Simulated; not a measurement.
**How CuCl answers to pressure**

```
CELL_PARAMETERS angstrom
1.90530 1.10002 3.05433
-1.90530 1.10002 3.05433
0.00000 -2.20005 3.05433
ATOMIC_POSITIONS crystal
Cu 0.01131 0.01131 0.01131
Cl 0.75569 0.75569 0.75569
```

Structure from Materials Project entry mp-22914 (possibly hypothetical), not relaxed further.

Level of theory: DFT, r2SCAN, all-electron LAPW, scalar-relativistic.

Settings: a Γ-centred 10×10×10 k mesh, Fermi–Dirac smearing of 0.03 eV, basis error target 1 meV/atom, no spin polarisation.

The cell is scaled evenly with fractional coordinates held. Semilocal gaps are too small, but their slopes carry over better.

```
V/V(cell)  P (GPa)  gap on the k mesh (eV)
   0.9405     4.01                   1.091
   0.9700     1.81                   1.017
   1.0000    -0.06                   0.950
   1.0300    -1.62                   0.889
```

Task: From the rows at 0.9700 and 1.0300, what is the bulk modulus at the cell's volume?

Result: B = −ΔP/Δln V = −[(-1.62) − (1.81)]/0.06002 = 57.1 GPa.

Task: What are the gap's volume deformation potential and pressure coefficient?

Result: dEg/dln V = (0.889 − 1.017)/0.06002 = -2.13 eV, and dEg/dP = −(dEg/dln V)/B = 37 meV/GPa: pressure widens the gap.

Task: Predict the row at V/V(cell) = 1.0600. How far is a linear estimate of P off?

Result: P = -2.91 GPa, gap 0.834 eV. The linear estimate P(cell) − B ln(V/V(cell)) = -3.39 GPa misses by 0.48 GPa, since the modulus falls on expansion.

Cost: 5 timed runs behind this (inputs of 2 atoms) took 44 to 60 s of wall time each (median 46 s), on one thread (processor not recorded). Launch command: `dft run input.yaml --threads 1 --pin off --max-ram 2048MiB --backend cpu --events-out ev --progress --plain --runs-dir out`. The program was a development build.
